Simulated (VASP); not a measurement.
A calculation with VASP 6.6.1 of CsH (ASE script, structure from a POSCAR):

The input run.py:

```python
from ase.calculators.vasp import Vasp
from ase.dft.bandgap import bandgap
from ase.io import read

atoms = read('POSCAR')
calc = Vasp(
    directory='calc',
    xc='pbe',
    pp='PBE',
    setups='recommended',
    prec='Accurate',
    encut=520,
    ediff=1e-06,
    ismear=0,
    sigma=0.02,
    lreal=False,
    lasph=True,
    nelm=100,
    algo='Fast',
    isif=2,
    lwave=False,
    lcharg=True,
    lelf=True,
    lvhar=True,
    kpts=[7, 7, 7],
    gamma=True,
)
atoms.calc = calc

print('energy (eV):', atoms.get_potential_energy())
print('free energy (eV):', atoms.get_potential_energy(force_consistent=True))
print('forces (eV/A):')
print(atoms.get_forces())
print('stress (eV/A^3, Voigt):', atoms.get_stress())
print('Fermi level (eV):', calc.get_fermi_level())
gap, top, bottom = bandgap(calc)
print('band gap (eV):', gap, 'from (spin, k, band)', top, 'to', bottom)
```

File POSCAR:

```
CsH
1.0
    0.0000000000      3.1880000000      3.1880000000
    3.1880000000      0.0000000000      3.1880000000
    3.1880000000      3.1880000000      0.0000000000
Cs H
1 1
Direct
    0.0000000000      0.0000000000      0.0000000000
    0.5000000000      0.5000000000      0.5000000000
```

Potentials or basis: VASP PAW PBE potentials, release 64 (Cs_sv, H).

Launch:

```console
$ python run.py
```

Q: Write the same calculation in another form: ASE script, Cartesian positions.

A: As run:

run.py

```python
from ase.calculators.vasp import Vasp
from ase.dft.bandgap import bandgap
from ase.io import read

atoms = read('CsH.xyz')
calc = Vasp(
    directory='calc',
    xc='pbe',
    pp='PBE',
    setups='materialsproject',
    prec='Accurate',
    encut=520,
    ediff=1e-06,
    ismear=0,
    sigma=0.02,
    lreal=False,
    lasph=True,
    nelm=60,
    algo='Normal',
    isif=2,
    lwave=False,
    lcharg=False,
    kpts=[7, 7, 7],
    gamma=True,
    nbands=12,
)
atoms.calc = calc

print('energy (eV):', atoms.get_potential_energy())
print('free energy (eV):', atoms.get_potential_energy(force_consistent=True))
print('forces (eV/A):')
print(atoms.get_forces())
print('stress (eV/A^3, Voigt):', atoms.get_stress())
print('Fermi level (eV):', calc.get_fermi_level())
gap, top, bottom = bandgap(calc)
print('band gap (eV):', gap, 'from (spin, k, band)', top, 'to', bottom)
```

File CsH.xyz:

```xyz
2
Lattice="0.0000000000 3.1880000000 3.1880000000 3.1880000000 0.0000000000 3.1880000000 3.1880000000 3.1880000000 0.0000000000" Properties=species:S:1:pos:R:3 pbc="T T T"
Cs     0.0000000000      0.0000000000      0.0000000000
H      3.1880000000      3.1880000000      3.1880000000
```

Potentials or basis: VASP PAW PBE potentials, release 64 (Cs_sv, H).

Run with:

```sh
$ python run.py
```

Both were run:

|  | ASE script, structure from a POSCAR | ASE script, Cartesian positions |
| --- | --- | --- |
| Pressure | 0.3 GPa | 0.3 GPa |
| Band gap on the k mesh | 2.56 eV, direct | 2.56 eV, direct |

Keys that steer only the numerical path or the files written may differ.

Caveat: spin-orbit coupling is left out, which moves the levels of the heavy elements; an odd mesh through Γ misses points on the zone boundary, where band edges often lie.

Time and hardware: of two timed runs behind this (PBE single point; inputs of 2 atoms), the shorter needed 23 s of wall time and the longer 30 s, on one MPI rank of AMD EPYC 7R43 (Zen 3) or Intel Xeon Platinum 8488C (Sapphire Rapids). The hosts were shared with other jobs.
